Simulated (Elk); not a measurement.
# HoZn: equation of state with PBE

HoZn:

```
Ho Zn
1.0
     3.54800    0.00000    0.00000
     0.00000    3.54800    0.00000
     0.00000    0.00000    3.54800
Ho Zn
1 1
Cartesian
  0.0000 0.0000 0.0000
  1.7740 1.7740 1.7740
```

```
Program                    : Elk 11.2.3 (patched build)
Task                       : equation of state
Functional                 : PBE
Potentials or basis        : APW+lo converged
rgkmax                     : 10
k mesh                     : 8 × 8 × 8
Occupations                : fermi-dirac, width 0.05 eV
Spin                       : collinear spin, ferromagnetic start
Seed fields in the spheres : [4.0, 0.0] a.u.
```

| Quantity | Value |
| --- | --- |
| Equilibrium volume | 23.53 Å³/atom |
| Bulk modulus | 46 GPa |
| Pressure derivative of the bulk modulus | 4.3 |

Energy against volume, from the lowest point:
| volume (Å³/atom) | energy (meV/atom) |
| --- | --- |
| 20.992 | 47.66 |
| 21.438 | 31.10 |
| 21.885 | 18.59 |
| 22.332 | 9.39 |
| 22.778 | 3.52 |
| 23.225 | 0.47 |
| 23.672 | 0.00 |

All runs of the series together: 30 min on 4 threads of Arm Neoverse N1 (shared host).

Caveat: no other magnetic states were tried; the magnetic or orbital state may not be the lowest; without U or exact exchange the f levels are misplaced, which can close gaps and shift moments and volumes. PBE usually gives volumes a little too large and moduli too small.
